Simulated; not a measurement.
# BaTiO3: a single-point run

Wanted: a converged single-point run for BaTiO3, and a check of what comes out. The structure is shown as the input types it.

Program: an electronic-structure code. Level of theory: density functional or hybrid calculation with the settings of its input, plane waves (as first typed). These are calculated values, not measurements.

2 further runs of the same task are left out: 2 that didn't finish.

**1. The starting structure**

The structure is orthorhombic, space group Amm2 (No. 38). The conventional cell has a = 3.963 Å, b = 5.715 Å, c = 5.748 Å, α = 90.00°, β = 90.00°, γ = 90.00°. Ba (site symmetry mm2) has 12 O at 2.77 to 2.98 Å as nearest neighbours. Around Ti (site symmetry mm2) lie 6 O at 1.85 to 2.21 Å. O (site symmetry mm2) has 2 Ti at 1.99 Å and 4 Ba at 2.77 to 2.98 Å as nearest neighbours. O (site symmetry m) is surrounded by 2 Ti at 1.85 to 2.21 Å.

Structure file:

```cif
data_structure
_symmetry_space_group_name_H-M 'P 1'
_symmetry_Int_Tables_number 1
_cell_length_a 3.9634
_cell_length_b 4.0531
_cell_length_c 4.0531
_cell_angle_alpha 89.671
_cell_angle_beta 90.000
_cell_angle_gamma 90.000
_cell_volume 65.11
loop_
_atom_site_label
_atom_site_type_symbol
_atom_site_fract_x
_atom_site_fract_y
_atom_site_fract_z
_atom_site_occupancy
Ba1 Ba 0.00000 0.00841 0.00841 1
Ti1 Ti 0.50000 0.52396 0.52396 1
O1 O 0.00000 0.49039 0.49039 1
O2 O 0.50000 0.49397 0.98015 1
O3 O 0.50000 0.98015 0.49397 1
```

**2. The calculation**

Input file input.yaml:

```yaml
crystal:
  lattice:
    - [3.963414398, 0.0, 0.0]
    - [0.0, 2.8577462615, 2.8742108424]
    - [0.0, -2.8577462615, 2.8742108424]
  atoms:
    - { symbol: Ba, position: [0.0, 0.0084123005, 0.0084123005] }
    - { symbol: Ti, position: [0.5, 0.5239607265, 0.5239607265] }
    - { symbol: O, position: [0.0, 0.4903884208, 0.4903884208] }
    - { symbol: O, position: [0.5, 0.4939726399, 0.9801459124] }
    - { symbol: O, position: [0.5, 0.9801459124, 0.4939726399] }
kpoints:
  mp_grid: { grid: [4, 4, 4] }
hamiltonian:
  xc: hse06
scf:
  occupations: { method: fixed }
  n_extra_bands: 5
  max_iter: 50
output:
  forces: true
  stress: true
  eigenvalues: true
basis:
  ecutwfc: 160
```

The run is started by

```console
$ dft run input.yaml --threads 4 --pin off --max-ram 4608MiB --backend cpu --events-out ev --progress --plain --runs-dir out
```

Q: Will this input give a usable result? If not, why, and what should change?

The run converged and reported no error, with warnings (cutoff below recommended, stress exchange threshold loose, stress scf threshold loose). It gives a pressure of 22 GPa and a largest force of 3.8 eV/Å, which is large; a structure far from rest gives such values too, whatever the setting.

The suspect setting: basis.ecutwfc is 160. The basis cutoff is far too low: the plane waves can't represent the orbitals near the cores. The potentials' recommended cutoff is 420 eV.

Run again and compare: delete basis.ecutwfc (the default then holds).

Of two timed runs behind this (inputs of 5 atoms), the shorter needed 16 s of wall time and the longer 48 s, on 4 threads (processor not recorded). Of these: HSE06 single point, 48 s. The program was a development build.
